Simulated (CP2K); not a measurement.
A run of CP2K 2026.2 is set up as follows.

Contents of sic_bands.inp:

```
&GLOBAL
  PROJECT sic_bands
  RUN_TYPE ENERGY_FORCE
  PRINT_LEVEL LOW
&END GLOBAL
&FORCE_EVAL
  METHOD QS
  STRESS_TENSOR ANALYTICAL
  &DFT
    BASIS_SET_FILE_NAME BASIS_MOLOPT_UZH
    POTENTIAL_FILE_NAME POTENTIAL_UZH
    &MGRID
      CUTOFF 450
      REL_CUTOFF 60
      NGRIDS 5
    &END MGRID
    &QS
      METHOD GPW
      EPS_DEFAULT 1.0E-10
    &END QS
    &KPOINTS
      SCHEME MONKHORST-PACK 10 10 10
      GAMMA_CENTERED T
      SYMMETRY T
      SYMMETRY_BACKEND SPGLIB
    &END KPOINTS
    &SCF
      SCF_GUESS ATOMIC
      EPS_SCF 1.0E-6
      MAX_SCF 100
      ADDED_MOS 10
      CHOLESKY OFF
      EPS_EIGVAL 1.0E-7
      &DIAGONALIZATION ON
        ALGORITHM STANDARD
      &END DIAGONALIZATION
      &MIXING ON
        METHOD BROYDEN_MIXING
        ALPHA 0.4
        BETA 1.5
        NBUFFER 8
      &END MIXING
      &SMEAR ON
        METHOD FERMI_DIRAC
        ELECTRONIC_TEMPERATURE 580.23
      &END SMEAR
    &END SCF
    &XC
      &XC_FUNCTIONAL
        &GGA_X_PBE_SOL
        &END GGA_X_PBE_SOL
        &GGA_C_PBE_SOL
        &END GGA_C_PBE_SOL
      &END XC_FUNCTIONAL
    &END XC
    &PRINT
      &KPOINTS ON
      &END KPOINTS
      &MULLIKEN ON
      &END MULLIKEN
      &MO ON
        ENERGIES T
        OCCUPATION_NUMBERS T
        &EACH
          QS_SCF 0
        &END EACH
        ADD_LAST NUMERIC
      &END MO
      &LOWDIN ON
      &END LOWDIN
      &HIRSHFELD ON
        SHAPE_FUNCTION DENSITY
      &END HIRSHFELD
      &BAND_STRUCTURE
        FILE_NAME bands.bs
        ADDED_MOS 2
        &KPOINT_SET
          UNITS B_VECTOR
          NPOINTS 6
          SPECIAL_POINT GAMMA 0.00000000 0.00000000 0.00000000
          SPECIAL_POINT X 0.50000000 0.00000000 0.50000000
          SPECIAL_POINT W 0.50000000 0.25000000 0.75000000
          SPECIAL_POINT K 0.37500000 0.37500000 0.75000000
          SPECIAL_POINT GAMMA 0.00000000 0.00000000 0.00000000
          SPECIAL_POINT L 0.50000000 0.50000000 0.50000000
          SPECIAL_POINT U 0.62500000 0.25000000 0.62500000
          SPECIAL_POINT W 0.50000000 0.25000000 0.75000000
          SPECIAL_POINT L 0.50000000 0.50000000 0.50000000
          SPECIAL_POINT K 0.37500000 0.37500000 0.75000000
        &END KPOINT_SET
        &KPOINT_SET
          UNITS B_VECTOR
          NPOINTS 6
          SPECIAL_POINT U 0.62500000 0.25000000 0.62500000
          SPECIAL_POINT X 0.50000000 0.00000000 0.50000000
        &END KPOINT_SET
      &END BAND_STRUCTURE
    &END PRINT
  &END DFT
  &SUBSYS
    &CELL
      A 3.0815713524 0.0000000000 0.0000000000
      B 1.5407856762 2.6687190748 0.0000000000
      C 1.5407856762 0.8895730249 2.5160924731
      PERIODIC XYZ
    &END CELL
    &COORD
      Si  0.0000000000 0.0000000000 0.0000000000
      C   4.6223570286 2.6687190748 1.8870693548
    &END COORD
    &KIND Si
      BASIS_SET TZVP-MOLOPT-PBE-GTH-q4
      POTENTIAL GTH-PBE-q4
    &END KIND
    &KIND C
      BASIS_SET TZVP-MOLOPT-PBE-GTH-q4
      POTENTIAL GTH-PBE-q4
    &END KIND
    &PRINT
      &ATOMIC_COORDINATES ON
      &END ATOMIC_COORDINATES
      &CELL ON
      &END CELL
      &SYMMETRY ON
      &END SYMMETRY
    &END PRINT
  &END SUBSYS
  &PRINT
    &FORCES ON
    &END FORCES
    &STRESS_TENSOR ON
    &END STRESS_TENSOR
  &END PRINT
&END FORCE_EVAL
```

Potentials or basis: POTENTIAL_UZH Si GTH-PBE-q4, C GTH-PBE-q4; TZVP-MOLOPT-PBE-GTH basis.

The run is started by

```sh
$ OMP_NUM_THREADS=1 cp2k.psmp -i sic_bands.inp -o sic_bands.out
```

(1) Predict the Hirshfeld charges.

(2) What does it give for the Mulliken charges?

(3) Predict the pressure.

(4) Predict the band gap on the k mesh.

Answers

(1) Si +0.29; C -0.29 e.

(2) Si +0.38; C -0.38 e.

(3) 1.7 GPa.

(4) 1.41 eV, indirect (least direct gap 4.62 eV).

Caveat: the potentials were made for another functional, which shifts forces and pressure; the basis of atomic orbitals isn't converged, which shifts pressures, moduli and gaps.

**What was measured.**

From “Insight into the structural, elastic and electronic properties of a new orthorhombic 6O-SiC polytype”, 2020, pmc:7200658, for a bulk crystal of SiC: band gap 2.4 eV (indirect).

Against the measured gap of SiC, 2.4 eV (indirect; quoted in “Insight into the structural, elastic and electronic properties of a new orthorhombic 6O-SiC polytype”, 2020, pmc:7200658), the calculated 1.41 eV is off by -0.99 eV. The value is that of PBEsol in an atomic basis (POTENTIAL_UZH Si GTH-PBE-q4, C GTH-PBE-q4; TZVP-MOLOPT-PBE-GTH basis), whose error adds to the functional's,, without temperature or zero-point motion. Semilocal functionals fall short of measured gaps as a rule.

The PBEsol band structure behind this (2 atoms in its input) needed 75 s on one thread of Arm Neoverse V2. The host was shared with other jobs.
